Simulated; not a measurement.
FeCo3: do energies and stresses tell the same story?

These are results of an electronic-structure code, DFT PBE, scalar-relativistic, plane waves, PAW, not measurements.

Plane waves to 420 eV, a k mesh through Γ of 12×12×12 on the computed 4-atom cell and Gaussian smearing (0.10 eV); collinear spin from starting moments 2.89 1.86 1.86 1.86 μB.

Relaxed cell: Pm-3m, a = 3.545 Å, b = 3.545 Å, c = 3.545 Å, α = 90.00°, β = 90.00°, γ = 90.00°, 4 atoms in the primitive cell. Whether it is the stable form of this composition wasn't checked.

Energies at zero smearing and pressures from the stress tensor, at volumes with shape and atoms relaxed:
| V (Å³/atom) | E − E(first) (meV/atom) | P (GPa) |
| --- | --- | --- |
| 9.801 | 0.00 | 32.85 |
| 10.136 | -58.13 | 22.93 |
| 10.470 | -96.88 | 14.04 |
| 10.804 | -117.79 | 6.31 |
| 11.138 | -124.14 | 0.02 |
| 11.472 | -118.59 | -5.42 |
| 11.806 | -102.23 | -10.17 |
| 12.252 | -66.34 | -15.40 |

Check P = −dE/dV between neighbouring volumes, and get the bulk modulus from the pressures alone.

With 1 eV/Å³ = 160.2 GPa:
```json
{"middle V (Å³/atom)": "9.968", "−ΔE/ΔV (GPa)": "27.872", "mean P (GPa)": "27.893"}
{"middle V (Å³/atom)": "10.303", "−ΔE/ΔV (GPa)": "18.583", "mean P (GPa)": "18.484"}
{"middle V (Å³/atom)": "10.637", "−ΔE/ΔV (GPa)": "10.024", "mean P (GPa)": "10.171"}
{"middle V (Å³/atom)": "10.971", "−ΔE/ΔV (GPa)": "3.047", "mean P (GPa)": "3.164"}
{"middle V (Å³/atom)": "11.305", "−ΔE/ΔV (GPa)": "-2.664", "mean P (GPa)": "-2.698"}
{"middle V (Å³/atom)": "11.639", "−ΔE/ΔV (GPa)": "-7.844", "mean P (GPa)": "-7.793"}
{"middle V (Å³/atom)": "12.029", "−ΔE/ΔV (GPa)": "-12.907", "mean P (GPa)": "-12.784"}
```

The two differ by 0.15 GPa at most. The mean of two end pressures misses the average over a step by about ΔV² P″/12, up to 0.15 GPa here; with that taken off 0.23 GPa remains. The stress is the derivative of the free energy, not of the energy at zero smearing, and with free energies 0.09 GPa remains. The largest site moment goes from 2.28 to 2.76 μB along the series, which bends P(V). Around V = 11.138 Å³/atom, the two neighbours give B = −V ΔP/ΔV = 11.138 × 11.72 / 0.668 = 195.4 GPa, against B0 = 198.0 GPa from the Birch–Murnaghan fit of the energies.

Only parallel moments were tried here.

Only this magnetic start was tried.

Run times: 9 of the runs behind this (inputs of 4 atoms) took 34 to 63 s of wall time each (median 36 s), on one thread of Intel Xeon Platinum 8259CL (Skylake/Cascade Lake) or Intel Xeon Platinum 8488C (Sapphire Rapids). For example: PBE single point (7 runs), 34 to 40 s each; PBE cell relaxation, 63 s. Launch command: `dft run input.yaml --threads 1 --pin off --max-ram 2560MiB --backend cpu --events-out ev --progress --plain --runs-dir out`. The times give a sense of scale, and aren't a controlled comparison. The hosts were shared with other jobs. The program was a development build.
